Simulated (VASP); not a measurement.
Input of a VASP 6.6.1 run:

Contents of POSCAR:

```
BiTeBr
1.0
    4.3096251506      0.0000000000      0.0000000000
   -2.1548125753      3.7322448612      0.0000000000
    0.0000000000      0.0000000000      6.8077732200
Bi Te Br
1 1 1
Direct
    0.0000000000      0.0000000000      0.0061479500
    0.3333333333      0.6666666667      0.2609319900
    0.6666666667      0.3333333333      0.7329200600
```

File INCAR.step1:

```
SYSTEM = BiTeBr
PREC = Accurate
ENCUT = 520
EDIFF = 1E-6
ISMEAR = 0
SIGMA = 0.02
LREAL = .False.
LASPH = .True.
NELM = 80
ALGO = Normal
ISIF = 2
LWAVE = .False.
LCHARG = .True.
GGA = PS
NBANDS = 21
```

File KPOINTS.step1:

```
regular mesh
0
Gamma
  8 8 4
  0 0 0
```

INCAR.step2

```
SYSTEM = BiTeBr
PREC = Accurate
ENCUT = 520
EDIFF = 1E-6
ISMEAR = 0
SIGMA = 0.05
LREAL = .False.
LASPH = .True.
NELM = 80
ALGO = Normal
ISIF = 2
LWAVE = .False.
LCHARG = .False.
GGA = PS
NBANDS = 21
ICHARG = 11
```

File KPOINTS.step2:

```
path GMKGALHA,LM,KH
15
line-mode
reciprocal
 0.0000000000  0.0000000000  0.0000000000  G
 0.5000000000  0.0000000000  0.0000000000  M

 0.5000000000  0.0000000000  0.0000000000  M
 0.3333333333  0.3333333333  0.0000000000  K

 0.3333333333  0.3333333333  0.0000000000  K
 0.0000000000  0.0000000000  0.0000000000  G

 0.0000000000  0.0000000000  0.0000000000  G
 0.0000000000  0.0000000000  0.5000000000  A

 0.0000000000  0.0000000000  0.5000000000  A
 0.5000000000  0.0000000000  0.5000000000  L

 0.5000000000  0.0000000000  0.5000000000  L
 0.3333333333  0.3333333333  0.5000000000  H

 0.3333333333  0.3333333333  0.5000000000  H
 0.0000000000  0.0000000000  0.5000000000  A

 0.5000000000  0.0000000000  0.5000000000  L
 0.5000000000  0.0000000000  0.0000000000  M

 0.3333333333  0.3333333333  0.0000000000  K
 0.3333333333  0.3333333333  0.5000000000  H
```

Potentials or basis: VASP PAW PBE potentials, release 64 (Bi_d, Te, Br).

Command:

```console
$ cat potpaw_PBE.64/Bi_d/POTCAR potpaw_PBE.64/Te/POTCAR potpaw_PBE.64/Br/POTCAR > POTCAR
$ cp INCAR.step1 INCAR
$ cp KPOINTS.step1 KPOINTS
$ mpirun -np 1 vasp_std > vasp.out
$ cp INCAR.step2 INCAR
$ cp KPOINTS.step2 KPOINTS
$ mpirun -np 1 vasp_std > vasp.out
```

**Question.** Predict the band gap along the path.

**Answer.** 1.16 eV, indirect (least direct gap 1.21 eV).

**Question.** Estimate the band gap on the k mesh.

**Answer.** 1.21 eV, direct.

Levels at the corners of the path, in eV from the valence-band top:
```csv
point,band 12,band 13,band 14,band 15,band 16,band 17
Γ,-0.74,-0.57,-0.57,1.55,2.40,2.40
M,-1.94,-0.93,-0.61,1.93,3.04,3.97
M,-1.94,-0.93,-0.61,1.93,3.04,3.97
K,-2.04,-1.66,-1.06,3.28,3.94,3.96
K,-2.04,-1.66,-1.06,3.28,3.94,3.96
Γ,-0.74,-0.57,-0.57,1.55,2.40,2.40
Γ,-0.74,-0.57,-0.57,1.55,2.40,2.40
A,-0.48,-0.48,-0.05,1.16,2.22,2.22
A,-0.48,-0.48,-0.05,1.16,2.22,2.22
L,-1.50,-1.24,-1.08,2.54,2.88,3.46
L,-1.50,-1.24,-1.08,2.54,2.88,3.46
H,-1.22,-0.81,-0.48,2.24,3.11,3.50
H,-1.22,-0.81,-0.48,2.24,3.11,3.50
A,-0.48,-0.48,-0.05,1.16,2.22,2.22
L,-1.50,-1.24,-1.08,2.54,2.88,3.46
M,-1.94,-0.93,-0.61,1.93,3.04,3.97
K,-2.04,-1.66,-1.06,3.28,3.94,3.96
H,-1.22,-0.81,-0.48,2.24,3.11,3.50
```

Caveat: the log is that of the step along the path at fixed density, whose energy, stress, charges and moments have no meaning; spin-orbit coupling is left out, which as a rule narrows the gap of such compounds by several tenths of an eV.

**Experimental background.**

“Strongly spin-orbit coupled two-dimensional electron gas emerging near the surface of polar semiconductors”, 2012, arxiv:1212.1552 quotes, for a bulk crystal of BiTeBr: band gap 0.6 eV (optical).

Measured gap of BiTeBr: 0.6 eV (optical; quoted in “Strongly spin-orbit coupled two-dimensional electron gas emerging near the surface of polar semiconductors”, 2012, arxiv:1212.1552). This calculation gives 1.16 eV (+0.56 eV). Spin-orbit coupling on Bi, Br, Te is left out. The value is that of PBEsol, without temperature or zero-point motion. The cell is a database's relaxed one, not the measured one, which moves gaps too.

Timing: the PBEsol band structure behind this (3 atoms in its input) took 80 s (wall time) on one MPI rank of Intel Xeon 6975P-C (Granite Rapids). The host was shared with other jobs, which can slow a run.
